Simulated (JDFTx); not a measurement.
# NbC (Niobocarbide) (Fm-3m) in JDFTx: a series of runs

Aim: see how the results for NbC (Niobocarbide) move with the level of theory and the settings. Levels: revPBE, BLYP. Tasks: single point.

All numbers are computed with JDFTx 1.7.0 (patched build); they aren't measurements. Logs are shortened: lines on timing, memory, paths and dates and some standing lists are left out, and cuts for length are marked. The log counts tension as positive stress, the text compression.

**1. The structure**

Symmetry: Fm-3m, No. 225, cubic system. Conventional cell: a = 4.469 Å, b = 4.469 Å, c = 4.469 Å, α = 90.00°, β = 90.00°, γ = 90.00°. Around Nb (site symmetry m-3m) lie 6 C at 2.23 Å. C (site symmetry m-3m) has 6 Nb at 2.23 Å as nearest neighbours.

**2. Single point, revPBE**

NbC.in reads:

```
lattice \
    0.0000000000     2.2345500000     2.2345500000 \
    2.2345500000     0.0000000000     2.2345500000 \
    2.2345500000     2.2345500000     0.0000000000
latt-scale 1.889726124626 1.889726124626 1.889726124626
coords-type Lattice
ion Nb     0.0000000000     0.0000000000     0.0000000000 1
ion C      0.5000000000     0.5000000000     0.5000000000 1

ion-species pseudo/Nb.upf
ion-species pseudo/C.upf
elec-cutoff 41 328
elec-ex-corr gga-x-pbe-r gga-c-pbe
kpoint-folding 10 10 10
elec-smearing Fermi 0.0018374661
elec-n-bands 14
electronic-SCF nIterations 100 energyDiffThreshold 1e-09
electronic-minimize nIterations 30 energyDiffThreshold 1e-7
converge-empty-states yes
forces-output-coords Cartesian

dump-name run.$VAR
dump End Ecomponents EigStats BandEigs Kpoints Forces Stress ElecDensity Dtot KEdensity
```

Potentials or basis: PseudoDojo-SR-PBE-0.5-standard with smoothed tails.

Started as:

```sh
jdftx -c 1 -i NbC.in -o NbC.out
```

Standard output:

```text
*************** JDFTx 1.7.0 (patched build) ***************

Input parsed successfully to the following command list (including defaults):
[... the input with its defaults ...]

---------- Setting up symmetries ----------

Found 48 point-group symmetries of the bravais lattice
Found 48 space-group symmetries with basis
Applied RMS atom displacement 0 bohrs to make symmetries exact.

---------- Initializing the Grid ----------
R =
[            0      4.22269      4.22269  ]
[      4.22269            0      4.22269  ]
[      4.22269      4.22269            0  ]
unit cell volume = 150.59
G =
[  -0.743979   0.743979   0.743979  ]
[   0.743979  -0.743979   0.743979  ]
[   0.743979   0.743979  -0.743979  ]
Minimum fftbox size, Smin = [  52  52  52  ]
Chosen fftbox size, S = [  54  54  54  ]

---------- Initializing tighter grid for wavefunction operations ----------
R =
[            0      4.22269      4.22269  ]
[      4.22269            0      4.22269  ]
[      4.22269      4.22269            0  ]
unit cell volume = 150.59
G =
[  -0.743979   0.743979   0.743979  ]
[   0.743979  -0.743979   0.743979  ]
[   0.743979   0.743979  -0.743979  ]
Minimum fftbox size, Smin = [  36  36  36  ]
Chosen fftbox size, S = [  36  36  36  ]

---------- Exchange Correlation functional ----------
Initialized LibXC exchange functional 'Revised PBE from Zhang & Yang'
Initialized LibXC correlation functional 'Perdew, Burke & Ernzerhof'

---------- Setting up pseudopotentials ----------
Width of ionic core gaussian charges (only for fluid interactions / plotting) set to 0

Reading pseudopotential file 'pseudo/Nb.upf':
  'Nb' pseudopotential, 'PBE' functional
  Generated using ONCVPSP code by D. R. Hamann
  13 valence electrons, 4 orbitals, 6 projectors, 1001 radial grid points, with lMax = 2
    4S    l: 0   occupation:  2.0   eigenvalue: -2.145937
    4P    l: 1   occupation:  6.0   eigenvalue: -1.268628
    4D    l: 2   occupation:  4.0   eigenvalue: -0.111731
    5S    l: 0   occupation:  1.0   eigenvalue: -0.146340
  Core radius for overlap checks: 1.37 bohrs.

Reading pseudopotential file 'pseudo/C.upf':
  'C' pseudopotential, 'PBE' functional
  Generated using ONCVPSP code by D. R. Hamann
  4 valence electrons, 2 orbitals, 4 projectors, 1001 radial grid points, with lMax = 1
    2S    l: 0   occupation:  2.0   eigenvalue: -0.505335
    2P    l: 1   occupation:  2.0   eigenvalue: -0.194238
  Core radius for overlap checks: 1.21 bohrs.

Initialized 2 species with 2 total atoms.

Folded 1 k-points by 10x10x10 to 1000 k-points.

---------- Setting up k-points, bands, fillings ----------
Reduced to 47 k-points under symmetry.
Computing the number of bands and number of electrons
Calculating initial fillings.
nElectrons:  17.000000   nBands: 14   nStates: 47

----- Setting up reduced wavefunction bases (one per k-point) -----
average nbasis = 1887.957 , ideal nbasis = 1888.281

---------- Setting up ewald sum ----------
Optimum gaussian width for ewald sums = 1.917872 bohr.
Real space sum over 1331 unit cells with max indices [  5  5  5  ]
Reciprocal space sum over 2197 terms with max indices [  6  6  6  ]

---------- Allocating electronic variables ----------
Initializing wave functions:  linear combination of atomic orbitals
Nb pseudo-atom occupations:   s ( 2 2 )  p ( 6 )  d ( 3 )
C pseudo-atom occupations:   s ( 2 )  p ( 2 )
	FillingsUpdate:  mu: +0.687729215  nElectrons: 17.000000
LCAOMinimize: Iter:   0  F: -63.0415534661907344  |grad|_K:  7.598e-03  alpha:  1.000e+00
	FillingsUpdate:  mu: +0.715190569  nElectrons: 17.000000
LCAOMinimize: Iter:   1  F: -63.1333558179808350  |grad|_K:  2.950e-04  alpha:  2.704e-01  linmin: -3.410e-01  cgtest:  7.996e-01
LCAOMinimize: Encountered beta<0, resetting CG.
[... 6 lines of inner loops ...]
	FillingsUpdate:  mu: +0.713841303  nElectrons: 17.000000
LCAOMinimize: Iter:   5  F: -63.1336342671008808  |grad|_K:  1.756e-07  alpha:  5.404e-01  linmin: -9.525e-04  cgtest:  2.693e-01
LCAOMinimize: Encountered beta<0, resetting CG.
LCAOMinimize: Converged (|Delta F|<1.000000e-06 for 2 iters).

-------- Electronic minimization -----------
Will mix electronic density at each iteration.
	FillingsUpdate:  mu: +0.713841303  nElectrons: 17.000000
	FillingsUpdate:  mu: +0.701400626  nElectrons: 17.000000
SCF: Cycle:  0   F: -63.181537837377327   dF: -4.790e-02   |Residual|: 4.533e-02   |deigs|: 3.464e-02
	FillingsUpdate:  mu: +0.698735321  nElectrons: 17.000000
SCF: Cycle:  1   F: -63.182617842745444   dF: -1.080e-03   |Residual|: 2.167e-02   |deigs|: 8.878e-03
	FillingsUpdate:  mu: +0.697501023  nElectrons: 17.000000
SCF: Cycle:  2   F: -63.182727569678036   dF: -1.097e-04   |Residual|: 9.617e-03   |deigs|: 4.210e-03
	FillingsUpdate:  mu: +0.696769018  nElectrons: 17.000000
SCF: Cycle:  3   F: -63.182754030325420   dF: -2.646e-05   |Residual|: 1.553e-03   |deigs|: 1.180e-03
	FillingsUpdate:  mu: +0.697100243  nElectrons: 17.000000
SCF: Cycle:  4   F: -63.182754897385607   dF: -8.671e-07   |Residual|: 9.590e-04   |deigs|: 4.781e-04
	FillingsUpdate:  mu: +0.696993511  nElectrons: 17.000000
SCF: Cycle:  5   F: -63.182755320081604   dF: -4.227e-07   |Residual|: 1.623e-04   |deigs|: 1.681e-04
	FillingsUpdate:  mu: +0.696967115  nElectrons: 17.000000
SCF: Cycle:  6   F: -63.182755345399620   dF: -2.532e-08   |Residual|: 8.820e-05   |deigs|: 6.073e-05
	FillingsUpdate:  mu: +0.696977677  nElectrons: 17.000000
SCF: Cycle:  7   F: -63.182755351709567   dF: -6.310e-09   |Residual|: 1.692e-05   |deigs|: 3.521e-05
	FillingsUpdate:  mu: +0.696978480  nElectrons: 17.000000
SCF: Cycle:  8   F: -63.182755352547559   dF: -8.380e-10   |Residual|: 6.484e-06   |deigs|: 2.508e-05
	FillingsUpdate:  mu: +0.696979445  nElectrons: 17.000000
SCF: Cycle:  9   F: -63.182755352820934   dF: -2.734e-10   |Residual|: 3.315e-06   |deigs|: 4.482e-05
SCF: Converged (|Delta E|<1.000000e-09 for 2 iters).

Setting wave functions to eigenvectors of Hamiltonian
Converging empty states (this may take a while): |deigs|: 2.667e-04

# Stress tensor in Cartesian coordinates [Eh/a0^3]:
[ -0.000186373            0            0  ]
[            0 -0.000186373            0  ]
[            0            0 -0.000186373  ]

# Ionic positions in lattice coordinates:
ion Nb   0.000000000000000   0.000000000000000   0.000000000000000 1
ion C   0.500000000000000   0.500000000000000   0.500000000000000 1

# Forces in Cartesian coordinates:
force Nb  -0.000000000000000  -0.000000000000000   0.000000000000000 1
force C  -0.000000000000000  -0.000000000000000  -0.000000000000000 1

# Energy components:
   Eewald =      -56.9265249353709351
       EH =        7.3612686332270734
     Eloc =      -33.3259283575884169
      Enl =        7.6079931677366810
      Exc =      -15.2416708842199178
 Exc_core =        5.1829509512710059
       KE =       22.1592593470940322
-------------------------------------
     Etot =      -63.1826520778504772
       TS =        0.0001032749704545
-------------------------------------
        F =      -63.1827553528209336

IonicMinimize: Iter:   0  F: -63.182755352820934  |grad|_K:  1.514e-41
IonicMinimize: Converged (|grad|_K<1.000000e-04).

#--- Lowdin population analysis ---
# oxidation-state Nb +0.701
# oxidation-state C -0.659

Dumping 'run.eigStats' ...
	eMin: -1.351515 at state 0 ( [ +0.000000 +0.000000 +0.000000 ] spin 0 )
	HOMO: +0.692819 at state 41 ( [ +0.100000 +0.400000 -0.400000 ] spin 0 )
	mu  : +0.696979
	LUMO: +0.703378 at state 21 ( [ +0.000000 +0.200000 -0.200000 ] spin 0 )
	eMax: +1.156941 at state 46 ( [ +0.200000 +0.500000 -0.300000 ] spin 0 )
	HOMO-LUMO gap: +0.010558
	Optical gap  : +0.021786 at state 0 ( [ +0.000000 +0.000000 +0.000000 ] spin 0 )
Done!
[note: the HOMO, LUMO and gaps printed at the end count levels as full or empty at half filling, so they show a gap where a level is partly filled]
```

It took 44 s on 1 thread of Arm Neoverse V2, shared host; peak memory 0.11 GiB.

Results:

```
Free energy            : -1719.2904 eV
Pressure               : 5.5 GPa
Band gap on the k mesh : none (metal or under the smearing width)
Loewdin charges        : Nb +0.70; C -0.66 e
```

Levels at points of the mesh, in eV from the Fermi level:
| k point | band 7 | band 8 | band 9 | band 10 | band 11 | band 12 |
| --- | --- | --- | --- | --- | --- | --- |
| (0.00, 0.00, 0.00) | -1.24 | -1.24 | -0.17 | -0.17 | -0.17 | 0.43 |
| (0.00, 0.00, 0.50) | -5.07 | -5.07 | 2.20 | 2.20 | 3.63 | 5.88 |
| (0.00, 0.50, 0.50) | -3.81 | -1.26 | -1.26 | 2.06 | 3.29 | 3.29 |

Caveat: the potentials were made for another functional, which shifts forces and pressure.

**3. Single point, BLYP**

Edit NbC.in of step 2 so:

```diff
@@ -12,3 +12,3 @@
 elec-cutoff 41 328
-elec-ex-corr gga-x-pbe-r gga-c-pbe
+elec-ex-corr gga-x-b88 gga-c-lyp
 kpoint-folding 10 10 10
@@ -22,2 +22,2 @@
 dump-name run.$VAR
-dump End Ecomponents EigStats BandEigs Kpoints Forces Stress ElecDensity Dtot KEdensity
+dump End Ecomponents EigStats BandEigs Kpoints Forces Stress ElecDensity
```

Potentials or basis: PseudoDojo-SR-PBE-0.5-standard with smoothed tails.

Started as:

```sh
jdftx -c 1 -i NbC.in -o NbC.out
```

Standard output:

```text
*************** JDFTx 1.7.0 (patched build) ***************

Input parsed successfully to the following command list (including defaults):
[... the input with its defaults ...]

---------- Setting up symmetries ----------

Found 48 point-group symmetries of the bravais lattice
Found 48 space-group symmetries with basis
Applied RMS atom displacement 0 bohrs to make symmetries exact.

---------- Initializing the Grid ----------
R =
[            0      4.22269      4.22269  ]
[      4.22269            0      4.22269  ]
[      4.22269      4.22269            0  ]
unit cell volume = 150.59
G =
[  -0.743979   0.743979   0.743979  ]
[   0.743979  -0.743979   0.743979  ]
[   0.743979   0.743979  -0.743979  ]
Minimum fftbox size, Smin = [  52  52  52  ]
Chosen fftbox size, S = [  54  54  54  ]

---------- Initializing tighter grid for wavefunction operations ----------
R =
[            0      4.22269      4.22269  ]
[      4.22269            0      4.22269  ]
[      4.22269      4.22269            0  ]
unit cell volume = 150.59
G =
[  -0.743979   0.743979   0.743979  ]
[   0.743979  -0.743979   0.743979  ]
[   0.743979   0.743979  -0.743979  ]
Minimum fftbox size, Smin = [  36  36  36  ]
Chosen fftbox size, S = [  36  36  36  ]

---------- Exchange Correlation functional ----------
Initialized LibXC exchange functional 'Becke 88'
Initialized LibXC correlation functional 'Lee, Yang & Parr'

---------- Setting up pseudopotentials ----------
Width of ionic core gaussian charges (only for fluid interactions / plotting) set to 0

Reading pseudopotential file 'pseudo/Nb.upf':
  'Nb' pseudopotential, 'PBE' functional
  Generated using ONCVPSP code by D. R. Hamann
  13 valence electrons, 4 orbitals, 6 projectors, 1001 radial grid points, with lMax = 2
    4S    l: 0   occupation:  2.0   eigenvalue: -2.145937
    4P    l: 1   occupation:  6.0   eigenvalue: -1.268628
    4D    l: 2   occupation:  4.0   eigenvalue: -0.111731
[... 30 lines left out ...]
Initializing wave functions:  linear combination of atomic orbitals
Nb pseudo-atom occupations:   s ( 2 2 )  p ( 6 )  d ( 3 )
C pseudo-atom occupations:   s ( 2 )  p ( 2 )
	FillingsUpdate:  mu: +0.695786418  nElectrons: 17.000000
LCAOMinimize: Iter:   0  F: -62.9238455527462150  |grad|_K:  8.250e-03  alpha:  1.000e+00
	FillingsUpdate:  mu: +0.729520846  nElectrons: 17.000000
LCAOMinimize: Iter:   1  F: -63.0320569397873527  |grad|_K:  2.335e-04  alpha:  2.717e-01  linmin: -6.355e-02  cgtest:  3.609e-01
LCAOMinimize: Encountered beta<0, resetting CG.
[... 7 lines of inner loops ...]
LCAOMinimize: Iter:   4  F: -63.0323123063620585  |grad|_K:  1.328e-07  alpha:  9.487e-01  linmin: -1.195e-03  cgtest: -1.579e-02
	FillingsUpdate:  mu: +0.728311186  nElectrons: 17.000000
LCAOMinimize: Iter:   5  F: -63.0323123064309314  |grad|_K:  8.331e-08  alpha:  7.485e-01  linmin:  3.872e-03  cgtest: -3.347e-02
LCAOMinimize: Converged (|Delta F|<1.000000e-06 for 2 iters).

-------- Electronic minimization -----------
Will mix electronic density at each iteration.
	FillingsUpdate:  mu: +0.728311186  nElectrons: 17.000000
	FillingsUpdate:  mu: +0.716991771  nElectrons: 17.000000
SCF: Cycle:  0   F: -63.076845749015646   dF: -4.453e-02   |Residual|: 3.780e-02   |deigs|: 3.256e-02
	FillingsUpdate:  mu: +0.715167277  nElectrons: 17.000000
SCF: Cycle:  1   F: -63.077791172959536   dF: -9.454e-04   |Residual|: 1.810e-02   |deigs|: 8.071e-03
	FillingsUpdate:  mu: +0.714535443  nElectrons: 17.000000
SCF: Cycle:  2   F: -63.077887862555471   dF: -9.669e-05   |Residual|: 8.937e-03   |deigs|: 5.425e-03
	FillingsUpdate:  mu: +0.713976839  nElectrons: 17.000000
SCF: Cycle:  3   F: -63.077909862570245   dF: -2.200e-05   |Residual|: 1.097e-03   |deigs|: 1.186e-03
	FillingsUpdate:  mu: +0.714172244  nElectrons: 17.000000
SCF: Cycle:  4   F: -63.077910565882092   dF: -7.033e-07   |Residual|: 4.884e-04   |deigs|: 9.794e-04
	FillingsUpdate:  mu: +0.714151822  nElectrons: 17.000000
SCF: Cycle:  5   F: -63.077910657067761   dF: -9.119e-08   |Residual|: 1.163e-04   |deigs|: 3.385e-04
	FillingsUpdate:  mu: +0.714138960  nElectrons: 17.000000
SCF: Cycle:  6   F: -63.077910672463410   dF: -1.540e-08   |Residual|: 3.232e-05   |deigs|: 1.839e-04
	FillingsUpdate:  mu: +0.714140283  nElectrons: 17.000000
SCF: Cycle:  7   F: -63.077910675556879   dF: -3.093e-09   |Residual|: 1.870e-05   |deigs|: 1.382e-04
	FillingsUpdate:  mu: +0.714141166  nElectrons: 17.000000
SCF: Cycle:  8   F: -63.077910676208887   dF: -6.520e-10   |Residual|: 1.030e-05   |deigs|: 1.101e-04
	FillingsUpdate:  mu: +0.714142222  nElectrons: 17.000000
SCF: Cycle:  9   F: -63.077910676397394   dF: -1.885e-10   |Residual|: 2.429e-06   |deigs|: 1.154e-04
SCF: Converged (|Delta E|<1.000000e-09 for 2 iters).

Setting wave functions to eigenvectors of Hamiltonian
Converging empty states (this may take a while): |deigs|: 1.302e-03

# Stress tensor in Cartesian coordinates [Eh/a0^3]:
[ -0.000506783            0            0  ]
[            0 -0.000506783            0  ]
[            0            0 -0.000506783  ]

# Ionic positions in lattice coordinates:
ion Nb   0.000000000000000   0.000000000000000   0.000000000000000 1
ion C   0.500000000000000   0.500000000000000   0.500000000000000 1

# Forces in Cartesian coordinates:
force Nb   0.000000000000000  -0.000000000000000  -0.000000000000000 1
force C   0.000000000000000   0.000000000000000   0.000000000000000 1

# Energy components:
   Eewald =      -56.9265249353709351
       EH =        7.4115672403459785
     Eloc =      -33.4289714457304399
      Enl =        7.5996990949666063
      Exc =      -15.0723669817231478
 Exc_core =        5.1031069037785608
       KE =       22.2356895303357511
-------------------------------------
     Etot =      -63.0778005933976118
       TS =        0.0001100829997818
-------------------------------------
        F =      -63.0779106763973942

IonicMinimize: Iter:   0  F: -63.077910676397394  |grad|_K:  4.071e-42
IonicMinimize: Converged (|grad|_K<1.000000e-04).

#--- Lowdin population analysis ---
# oxidation-state Nb +0.706
# oxidation-state C -0.670

Dumping 'run.eigStats' ...
	eMin: -1.334800 at state 0 ( [ +0.000000 +0.000000 +0.000000 ] spin 0 )
	HOMO: +0.710418 at state 41 ( [ +0.100000 +0.400000 -0.400000 ] spin 0 )
	mu  : +0.714142
	LUMO: +0.719263 at state 21 ( [ +0.000000 +0.200000 -0.200000 ] spin 0 )
	eMax: +1.182759 at state 46 ( [ +0.200000 +0.500000 -0.300000 ] spin 0 )
	HOMO-LUMO gap: +0.008845
	Optical gap  : +0.021241 at state 0 ( [ +0.000000 +0.000000 +0.000000 ] spin 0 )
Done!
[note: the HOMO, LUMO and gaps printed at the end count levels as full or empty at half filling, so they show a gap where a level is partly filled]
```

Run time: 43 s. Hardware: 1 thread of Arm Neoverse V2, shared host; peak memory 0.11 GiB.

What came out:

- Free energy: -1716.4374 eV
- Pressure: 14.9 GPa
- Band gap on the k mesh: none (metal or under the smearing width)
- Loewdin charges: Nb +0.71; C -0.67 e

Caveat: the potentials were made for another functional, which shifts forces and pressure.
